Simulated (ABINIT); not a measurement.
Runs of ABINIT 10.8.3 (patched build) on TaSe2. Symmetry: P-3m1, No. 164, trigonal system. The conventional cell has a = 3.510 Å, b = 3.510 Å, c = 6.600 Å, α = 90.00°, β = 90.00°, γ = 120.00°. Ta (site symmetry -3m) is surrounded by 6 Se at 2.60 Å. Around Se (site symmetry 3m) lie 3 Ta at 2.60 Å. The cell is a database's computed one.

| task | level | potentials or basis | k mesh | mesh quality | gap on the mesh (eV) | largest force (eV/Å) |
| --- | --- | --- | --- | --- | --- | --- |
| band structure | revPBE | JTH PAW PBE v2.0 | 9 × 9 × 4 | not flagged | none | 0.36 |
| band structure | LDA-PZ | JTH PAW LDA v2.0 | 9 × 9 × 4 | not flagged | none | (a) |
| single point | LDA | JTH PAW LDA v2.0 | 7 × 7 × 3 | not flagged | none | 0.19 |
| single point | PBE | JTH PAW PBE v2.0 | 5 × 5 × 2 | coarse | none | 0.23 |
| band structure | LDA | JTH PAW LDA v2.0 | 9 × 9 × 4 | not flagged | none | (b) |

Alike in all rows: no spin polarisation; cell as given; cutoff (eV) 408; smearing fermi-dirac 0.05 eV.

Q: Fill in the values left out.

A: (a) 0.20; (b) 0.21.

Caveats: some runs use coarse meshes; spin-orbit coupling is left out, which moves the levels of the heavy elements (some runs); the PAW data sets were made with another functional, which shifts forces and pressure a little (some runs).

A k mesh can miss the band edges, and the runs leave out spin-orbit coupling on Se, Ta.

A gap of «none» marks a metal or a gap under the smearing width.

Wall times with 3 atoms in the input: PBE single point, 11 s; LDA single point, 14 s; LDA band structure, 55 s; LDA-PZ band structure, 61 s; revPBE band structure, 67 s. They ran on one thread of Arm Neoverse V2. Launch command: `abinit run.abi > log 2>&1`. The times give a sense of scale, and aren't a controlled comparison. The hosts were shared, so the times are rough.
